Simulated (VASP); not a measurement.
LuPd, 2 atoms in the cell. The typed cell holds 2 atoms: a = 3.385 Å, b = 3.391 Å, c = 3.472 Å, α = 89.53°, β = 90.45°, γ = 88.11°.  The cell isn't the ideal one: cell strained at random at fixed volume.

* Program: VASP 6.6.1
* Task: single point
* Functional: RPBE
* Potentials or basis: VASP PAW PBE potentials, release 64 (Lu_3, Pd), 4f in core
* Cutoff: 520 eV
* k mesh: 8 × 8 × 8
* Occupations: methfessel-paxton, width 0.1 eV
* Spin: no spin polarisation
* Further INCAR settings: ALGO = Fast; EDIFF = 1e-07; NBANDS = 16

Potentials or basis: VASP PAW PBE potentials, release 64 (Lu_3, Pd), 4f in core.

Command:

```bash
$ cat potpaw_PBE.64/Lu_3/POTCAR potpaw_PBE.64/Pd/POTCAR > POTCAR
$ mpirun -np 1 vasp_std > vasp.out
```

Hardware: 1 thread of Intel(R) Xeon(R) 6975P-C (Granite Rapids), on a shared host.

Problem. How long does it take, and how much memory?

Solution. Run time: 90 s on 1 thread of Intel(R) Xeon(R) 6975P-C (Granite Rapids), with other jobs on the host, peak memory 0.3 GiB. Counts: scf iterations 15, k points 260.
